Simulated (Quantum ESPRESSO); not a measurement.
SiC (Moissanite 3C):

```
CELL_PARAMETERS angstrom
0.00000 2.17900 2.17900
2.17900 0.00000 2.17900
2.17900 2.17900 0.00000
ATOMIC_POSITIONS crystal
Si 0.00000 0.00000 0.00000
C 0.75000 0.75000 0.75000
```

| Item | Value |
| --- | --- |
| Program | Quantum ESPRESSO 7.5 |
| Task | phonons |
| Functional | revPBE |
| Potentials or basis | GBRV 1.5 PBE |
| Cutoff | 612 eV |
| Density cutoff | 4898 eV |
| k mesh | 6 × 6 × 6, shifted |
| Occupations | fermi-dirac, width 0.05 eV |
| Spin | no spin polarisation |
| Mixing beta | 0.5 |
| Most SCF iterations | 120 |
| SCF threshold | 4e-10 Ry |

The cell and the atoms were relaxed first, to 10.53 Å³/atom (a = 3.099 Å, b = 3.099 Å, c = 3.099 Å, α = 60.00°, β = 60.00°, γ = 60.00°), and the response was taken there.

The first run showed a gap, so the response started from a second, tighter run with fixed occupations.

The run gives a transverse optical frequency of 773 cm⁻¹, an electronic dielectric constant of 6.96 and Born charges of ±2.71 e.

Task: What are the longitudinal frequency and the static dielectric constant?

Result: The longitudinal mode lies at 944 cm⁻¹, 171 cm⁻¹ over the transverse one, and the static constant is 10.36. The two agree with the Lyddane-Sachs-Teller relation: (944/773)² = 1.49 and 10.36/6.96 = 1.49.

Caveat: the potentials were made for another functional, which shifts forces and pressure.

Run time: the revPBE phonon run behind this took 58 s on one thread of Arm Neoverse V2. The host was shared with other jobs.
